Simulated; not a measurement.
# MnPd (P4/mmm): a series of runs

Aim: see how the results for MnPd move with the level of theory and the settings. Levels: revPBE+D4, BLYP+D3(BJ). Tasks: relaxation of cell and atoms.

All numbers are computed with an electronic-structure code; they aren't measurements. Logs are shortened: lines on timing, memory, paths and dates and some standing lists are left out, and cuts for length are marked.

### 1 The structure

The structure is tetragonal, space group P4/mmm (No. 123). Conventional cell: a = 2.877 Å, b = 2.877 Å, c = 3.585 Å, α = 90.00°, β = 90.00°, γ = 90.00°. Pd (site symmetry 4/mmm) is surrounded by 8 Mn at 2.71 Å and 4 Pd at 2.88 Å. Mn (site symmetry 4/mmm) has 8 Pd at 2.71 Å and 4 Mn at 2.88 Å as nearest neighbours.

### 2 Relaxation of cell and atoms, revPBE+D4, collinear spin, ferromagnetic start

Contents of input.yaml:

```yaml
crystal:
  lattice:
    - [2.877, 0.0, 0.0]
    - [0.0, 2.877, 0.0]
    - [0.0, 0.0, 3.585]
  atoms:
    - { symbol: Pd, position: [0.5, 0.5, 0.5] }
    - { symbol: Mn, position: [0.0, 0.0, 0.0], spin: 4.0 }
hamiltonian:
  xc: revpbe
  pseudopotentials: { kind: paw }
  dispersion: d4
magnetization:
  spin_polarized: true
kpoints:
  mp_grid: { grid: [9, 9, 8] }
scf:
  occupations: { method: fermi_dirac, width: 0.05 }
output:
  forces: true
  stress: true
relax:
  f_tol: 0.01
  max_steps: 40
  cell: { stress_tol: 0.05 }
```

Potentials or basis: built-in PAW.

Command:

```
> dft run input.yaml --threads 2 --pin off --max-ram 5632MiB --backend cpu --events-out ev --progress --plain --runs-dir out
```

Standard output:

```text
Warning: RAYON_NUM_THREADS=2 ignored (pool sized by the plan → 2); use --threads N
Engine: dft, x86_64-unknown-linux-gnu
Pseudopotentials: kind: paw
Pseudopotential: Pd, paw, valence charge 18, recommended cutoff 420 eV (normal), Pd.paw
Pseudopotential: Mn, paw, valence charge 15, recommended cutoff 420 eV (normal), Mn.paw
Functional definition: revPBE
  parameter kappa = 1.245
  parameter beta = 0.06672455060314922
  exchange = pbe_x(kappa = kappa, mu = beta*pi^2/3)
  correlation = pbe_c(beta = beta)
Crystal: 2 atoms, lattice volume = 29.674 Å³
Basis set: ecut = 420 eV, 575 PW (Γ), exchange–correlation on 40×40×48 points (8 copies of the dense FFT grid, shifted against one another)
Bands: 23, of which v1, the nominal top of the filled ones, is band 17 counted from 1 (16 counted from 0)
Symmetry: 16 space group operations
Space group: P4/mmm (ITA 123), of the structure as read, at distance tolerance 3.1e-5 Å
Magnetic group: BNS 123.339 (UNI 999), of the structure as read, at distance tolerance 3.1e-5 Å
k-points: 75 of 648
Non-local potential: Pd, projectors of the file, l = 0: 2, l = 1: 2, l = 2: 2, l = 3: 1
Non-local potential: Mn, projectors of the file, l = 0: 3, l = 1: 2, l = 2: 3, l = 3: 1
PAW form: soft (Blöchl's): semilocal exchange-correlation on the pseudo side does not see the compensation charge
PAW frozen core: Pd, regenerated for the run's functional, and the local potential with it (the file was generated under x = pbe(κ = 0.804, μ = 0.2195149727645171), c = pbe(β = 0.06672455060314922))
PAW frozen core: Mn, regenerated for the run's functional, and the local potential with it (the file was generated under x = pbe(κ = 0.804, μ = 0.2195149727645171), c = pbe(β = 0.06672455060314922))
PAW one-centre angular grid: Pd, 590 points (default); XC on 64 Gauss nodes
PAW one-centre angular grid: Mn, 590 points (default); XC on 64 Gauss nodes
Initial density: superposition of atomic densities (chi_scale 0.1, normalization cell)
Starting moments: Σ|m| = 4 μB on 1 of 2 sites
Initial wavefunctions: pseudopotential atomic-orbital guess
Functional: x = revpbe(κ = 1.245, μ = 0.2195149727645171), c = pbe(β = 0.06672455060314922)
SCF iter   1: F=—  HF=-10883.878973 eV  |F-HF|=—  |Δ(HF+E_count)|=         —  Δρ=1.24e-1 (↑9.49e-2 ↓1.24e-1)  dr2=2.05e1  dr2_m=8.64e-2  M=3.941 μB ∫|m|=4.001 μB  β_m=0.30  ethr=3.10e-3  ⟨swp⟩=5.0  Hψ=13124  notcnv=0
Mixer restart at iter 1: flushing history
preconditioner: auto → none  [metal: Δε(μ)=0.013 eV  Ē_g=8.345 eV  σ=0.050 eV  W_gap=0.06  n_scr=6 (ndim 8)  ℏωp=28.1 eV  f_vac=0.000  D(μ)=2.54/eV (n_scr^D=28)  sad-step TF]
SCF iter   2: F=—  HF=-10882.381371 eV  |F-HF|=—  |Δ(HF+E_count)|=    1.50e0  Δρ=5.20e-2 (↑2.60e-2 ↓5.20e-2)  dr2=2.49e0  dr2_m=9.16e-2  M=4.221 μB ∫|m|=4.273 μB  β_m=0.37  ethr=3.10e-3  ⟨swp⟩=2.9  Hψ=7771  notcnv=0  defer=134
SCF iter   3: F=—  HF=-10882.129142 eV  |F-HF|=—  |Δ(HF+E_count)|=   2.52e-1  Δρ=2.08e-2 (↑2.08e-2 ↓1.53e-2)  dr2=1.10e-1  dr2_m=5.04e-2  M=4.319 μB ∫|m|=4.385 μB  β_m=0.51  ethr=3.10e-3  ⟨swp⟩=2.2  Hψ=5880  notcnv=0  defer=157
SCF iter   4: F=—  HF=-10882.161372 eV  |F-HF|=—  |Δ(HF+E_count)|=         —  Δρ=1.28e-2 (↑5.56e-3 ↓1.28e-2)  dr2=3.45e-2  dr2_m=1.46e-2  M=4.380 μB ∫|m|=4.461 μB  β_m=0.51  ethr=3.33e-4  ⟨swp⟩=2.6  Hψ=7082  notcnv=0  defer=167
[... 82 lines left out ...]
SCF iter   7: F=—  HF=-10882.195943 eV  |F-HF|=—  |Δ(HF+E_count)|=  1.89e-10  Δρ=6.36e-7 (↑6.36e-7 ↓2.07e-7)  dr2=2.01e-10  dr2_m=1.96e-11  M=4.458 μB ∫|m|=4.538 μB  β_m=0.80  ethr=7.04e-12  ⟨swp⟩=2.3  Hψ=5051  notcnv=0
SCF iter   8: F=—  HF=-10882.195942 eV  |F-HF|=—  |Δ(HF+E_count)|=   5.83e-7  Δρ=1.50e-7 (↑1.36e-7 ↓1.50e-7)  dr2=5.44e-12  dr2_m=1.29e-12  M=4.458 μB ∫|m|=4.538 μB  β_m=0.81  ethr=1.00e-12  ⟨swp⟩=2.0  Hψ=5725  notcnv=0
SCF iter   9: F=—  HF=-10882.195942 eV  |F-HF|=—  |Δ(HF+E_count)|=  3.27e-11  Δρ=6.98e-8 (↑6.88e-8 ↓6.98e-8)  dr2=3.11e-12  dr2_m=3.99e-13  M=4.458 μB ∫|m|=4.538 μB  β_m=0.90  ethr=1.00e-12  ⟨swp⟩=1.0  Hψ=3450  notcnv=0
SCF iter  10: F=-10882.195942 eV  HF=-10882.195942 eV  |F-HF|=1.82e-12  |Δ(HF+E_count)|=  1.46e-11  Δρ=5.03e-8 (↑3.23e-8 ↓5.03e-8)  dr2=2.44e-12  dr2_m=5.42e-14  M=4.458 μB ∫|m|=4.538 μB  ethr=1.00e-12  ⟨swp⟩=4.0  Hψ=13658  notcnv=0
SCF 7 converged in 10 iterations: F = -10882.195942 eV  dr2 = 2.44e-12
relax step   7: F+E_penalty+E_count = -10882.19594245 eV  Δ(F+E_penalty+E_count) = +1.091e-4 eV  max|allowed force component| = 1.933e-29 eV/Å  Δτ_max = 0.0000 Å  P = +0.000 GPa  Ω = 29.724 Å³  stress off target by 8.36e-3 GPa  SCF on the basis re-selected at this cell (its energy is not comparable with the rows above)  (10 SCF iters)
basis re-selected at this cell: Δ(F+E_penalty+E_count) = +1.091e-4 eV, ΔP = +0.001 GPa vs the last step (what re-selecting the basis moved, of the pressure what is left beyond the Pulay correction that the steps carried, after the strain that the cell walked since its last selection, with what the two solves' SCF thresholds leave and, on support functions, any second-order correction that the steps lacked; it is no measure of the basis error at this ecutwfc). This SCF's stress stands 8.36e-3 GPa from its target on what of the cell is left free (relax.cell.stress_tol is 5.00e-2 GPa) and its largest allowed force component is 1.93e-29 eV/Å (relax.f_tol is 1.00e-2 eV/Å): within both
SCF converged after 10 iterations
Magnetization: 4.4579 μB (18.7289 up, 14.2711 down)
Absolute magnetization: 4.5378 μB (∫|ρ↑−ρ↓|, with the PAW one-centre terms)
Spin contamination: 0.0840 ħ² per cell (⟨S²⟩ above its minimum at these occupations)
Per-site moments (μB) at R_I (Å): [(0.3760870890241908, 1.110521308645689), (3.950770661596989, 1.110521308645689)]
Free energy (F): -10882.195942 eV
Harris-Foulkes:  -10882.195942 eV  (|F-HF|=1.82e-12)
Internal energy: -10882.190020 eV  (E = F + TS)
E sigma→0 (E₀):  -10882.192981 eV
Entropy (-TS):   -0.005923 eV (-2.961 meV/atom)
Fermi energy:    17.642531 eV
--- Per-component energies (eV) ---
  E_band       = -389.875785
  E_kinetic    = 814.495657
  E_local      = -3697.607507  (includes V_loc(G=0)·N_el)
  E_nonlocal   = 463.963526
  E_hartree    = 1509.240348
  E_xc         = -281.569255
  E_vxc        = -355.583596  (∫ρ·V_xc dr)
  E_paw        = -5063.262235  (= ΣΔE_a)
  E_vpaw       = -633.624766  (= ΣTr[D̂ρ^β])
  E_aug_tail   = 0.000229  (compensation charges beyond the density's cutoff)
  E_ewald      = -4626.093792
  E_disp       = -1.243298  (pairwise vdW)
  E_core_change = -0.113693  (= ΣΔE_core)
  E_smearing   = -0.005923  (= −TS)
  E_closure    = 0.000000  (closes the sum)
  Σ components = -10882.195942   (vs F -10882.195942, Δ=0.00e0)
--- Forces (eV/Å), atoms counted from 1 ---
  atom   1  Pd     0.00000000     0.00000000     0.00000000
  atom   2  Mn     0.00000000    -0.00000000     0.00000000
  max |Σ_I F_I| component: 3.71e-29 eV/Å
--- Stress (GPa, compression-positive) ---
       -0.003624       0.000000       0.000000
        0.000000      -0.003624       0.000000
        0.000000       0.000000       0.008365
  P = ⅓ Tr σ = 0.0004 GPa (0.004 kbar)
--- Relaxed structure (6 steps of the walk, 6 accepted, 1 SCFs on fresh bases) ---
  F+E_penalty+E_count = -10882.19594245 eV   max|allowed force component| = 1.933e-29 eV/Å   (the final SCF, on the basis selected at the relaxed cell)
  cell:  # Å, volume = 29.7237 Å³
    - [2.9715942334379557, -1.7617784567143323e-33, 0.0]
    - [-1.7617784567143323e-33, 2.9715942334379557, 0.0]
    - [0.0, 0.0, 3.366071071662032]
  atoms:
    - { symbol: Pd, position: [0.5, 0.5, 0.5] }
    - { symbol: Mn, position: [0.0, 8.302414045432355e-36, 0.0] }
```

Run time: 11 s. Hardware: 2 threads of Intel Xeon 6975P-C (Granite Rapids), shared host; peak memory 0.42 GiB.

Results:

| Quantity | Value |
| --- | --- |
| Free energy | -10882.1959 eV |
| Relaxed volume | 14.86 Å³/atom |
| Relaxed cell | a = 2.972 Å, b = 2.972 Å, c = 3.366 Å, α = 90.00°, β = 90.00°, γ = 90.00° |
| Space group after relaxing (to 0.05 Å) | P4/mmm (No. 123) |
| Energy gained by relaxing | 13.7 meV/atom |
| Ionic steps | 7 |
| Pressure after relaxing | 0.0 GPa |
| Net moment | 4.46 μB per cell |
| Absolute moment | 4.54 μB per cell |
| Site moments | Pd +0.38; Mn +3.95 μB |

Step by step:
| step | energy change (eV) | largest force (eV/Å) | volume (Å³) |
| --- | --- | --- | --- |
| 1 | 0.0000 | 0.0000 | 29.67 |
| 2 | -0.0210 | 0.0000 | 29.72 |
| 3 | -0.0274 | 0.0000 | 29.73 |
| 4 | -0.0275 | 0.0000 | 29.71 |
| 5 | -0.0275 | 0.0000 | 29.74 |
| 6 | -0.0275 | 0.0000 | 29.72 |
| 7 | -0.0274 | 0.0000 | 29.72 |

Final structure:
```
Pd Mn
1.0
     2.97159    0.00000    0.00000
     0.00000    2.97159    0.00000
     0.00000    0.00000    3.36607
Pd Mn
1 1
Direct
  0.50000 0.50000 0.50000
  0.00000 0.00000 0.00000
```

Caveat: the plane-wave basis is chosen anew once the cell has moved, so the energies of steps on either side of that aren't comparable; the PAW data sets come from PBE, with cores solved anew for the run's functional, which leaves a small shift of forces and pressure.

### 3 Relaxation of cell and atoms, BLYP+D3(BJ), collinear spin, ferromagnetic start

input.yaml: that of step 2 with these lines changed.

```diff
@@ -9,5 +9,5 @@
 hamiltonian:
-  xc: revpbe
+  xc: blyp
   pseudopotentials: { kind: paw }
-  dispersion: d4
+  dispersion: d3bj
 magnetization:
@@ -21,2 +21,6 @@
   stress: true
+  write_density: true
+  write_potential: true
+  elf: true
+  volumetric_format: npy
 relax:
```

Potentials or basis: built-in PAW.

Command:

```
> dft run input.yaml --threads 2 --pin off --max-ram 5632MiB --backend cpu --events-out ev --progress --plain --runs-dir out
```

It took 9.2 s on 2 threads of Intel Xeon 6975P-C (Granite Rapids), shared host; peak memory 0.44 GiB.

Results (log left out):

| Quantity | Value |
| --- | --- |
| Free energy | -10896.0633 eV |
| Relaxed volume | 14.71 Å³/atom |
| Relaxed cell | a = 2.955 Å, b = 2.955 Å, c = 3.371 Å, α = 90.00°, β = 90.00°, γ = 90.00° |
| Space group after relaxing (to 0.05 Å) | P4/mmm (No. 123) |
| Energy gained by relaxing | 13.4 meV/atom |
| Ionic steps | 5 |
| Pressure after relaxing | 0.0 GPa |
| Band gap on the k mesh | none (metal or under the smearing width) |
| Net moment | 4.40 μB per cell |
| Absolute moment | 4.47 μB per cell |
| Site moments | Pd +0.40; Mn +3.87 μB |

The path:
```tsv
step	energy change (eV)	largest force (eV/Å)	volume (Å³)
1	0.0000	0.0000	29.67
2	-0.0210	0.0000	29.28
3	-0.0268	0.0000	29.46
4	-0.0268	0.0000	29.43
5	-0.0267	0.0000	29.43
```

Final structure:
```
Pd Mn
1.0
     2.95481    0.00000    0.00000
     0.00000    2.95481    0.00000
     0.00000    0.00000    3.37077
Pd Mn
1 1
Direct
  0.50000 0.50000 0.50000
  0.00000 0.00000 0.00000
```

Levels at points of the mesh, in eV from the Fermi level:
Spin up:
| k point | band 15 | band 16 | band 17 | band 18 | band 19 | band 20 | band 21 | band 22 | band 23 |
| --- | --- | --- | --- | --- | --- | --- | --- | --- | --- |
| (0.00, 0.00, 0.00) | -2.20 | -1.49 | -0.86 | -0.65 | -0.65 | 5.38 | 9.36 | 9.36 | 12.55 |
| (0.00, 0.00, -0.50) | -2.15 | -2.15 | -2.02 | -1.67 | -1.32 | -1.32 | 14.75 | 15.02 | 15.02 |
Spin down:
```
            k point  band 10  band 11  band 12  band 13  band 14  band 15  band 16  band 17  band 18  band 19
 (0.00, 0.00, 0.00)    -4.72    -4.66    -2.57    -2.57    -2.01     0.70     1.35     2.18     2.23     2.23
(0.00, 0.00, -0.50)    -4.13    -3.87    -2.60    -2.60    -1.78    -1.04    -0.20     1.08     1.08     1.84
```

Caveat: the plane-wave basis is chosen anew once the cell has moved, so the energies of steps on either side of that aren't comparable; pairwise dispersion overbinds metals, which lowers pressure and volume; the PAW data sets come from PBE, with cores solved anew for the run's functional, which leaves a small shift of forces and pressure.
